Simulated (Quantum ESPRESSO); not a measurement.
The system is B2W.

```
W B
1.0
     3.02000    0.00000    0.00000
    -1.51000    2.61540    0.00000
     0.00000    0.00000    3.05000
W B
1 2
Direct
  0.00000 0.00000 0.00000
  0.66667 0.33333 0.50000
  0.33333 0.66667 0.50000
```

| Quantity | Value |
| --- | --- |
| Program | Quantum ESPRESSO 7.5 |
| Task | single point |
| Functional | PBE |
| Potentials or basis | SSSP 1.3 efficiency PBE |
| Cutoff | 748 eV |
| Density cutoff | 5987 eV |
| k mesh | 10 × 10 × 9 |
| Occupations | fermi-dirac, width 0.05 eV |
| Spin | no spin polarisation |

On this cell: pressure 37.8 GPa; largest force under 0.003 eV/Å; band gap on the k mesh none (metal or under the smearing width).

The same run follows on a disturbed copy (atoms moved at random, drawn with an rms of 0.05 Å):

```
W B
1.0
     3.02000    0.00000    0.00000
    -1.51000    2.61540    0.00000
     0.00000    0.00000    3.05000
W B
1 2
Direct
  0.00077 0.00275 0.99415
  0.65802 0.32904 0.50565
  0.33901 0.68483 0.49488
```

What changes?

The energy (extrapolated to zero smearing) moves by +12.7 meV/atom; pressure 38.5 GPa; largest force 1.044 eV/Å; band gap on the k mesh none (metal or under the smearing width).

Forces in eV/Å, atoms in the order of the input:
```
W   -0.098  0.038  0.385
B    0.174  0.938 -0.425
B   -0.076 -0.975  0.040
```

Stress tensor (GPa, compression positive):
```
33.17  0.10 -0.17
 0.10 32.67 -0.13
-0.17 -0.13 49.52
```

Caveats: the pressure on the cell as given is tens of GPa (some runs).

Cost: of two timed runs behind this (PBE single point; inputs of 3 atoms), the shorter took 23 s of wall time and the longer 1.9 min, on one thread of Arm Neoverse V1. Launch command: `OMP_NUM_THREADS=1 pw.x -in pw.in > pw.out`. The hosts were shared with other jobs.
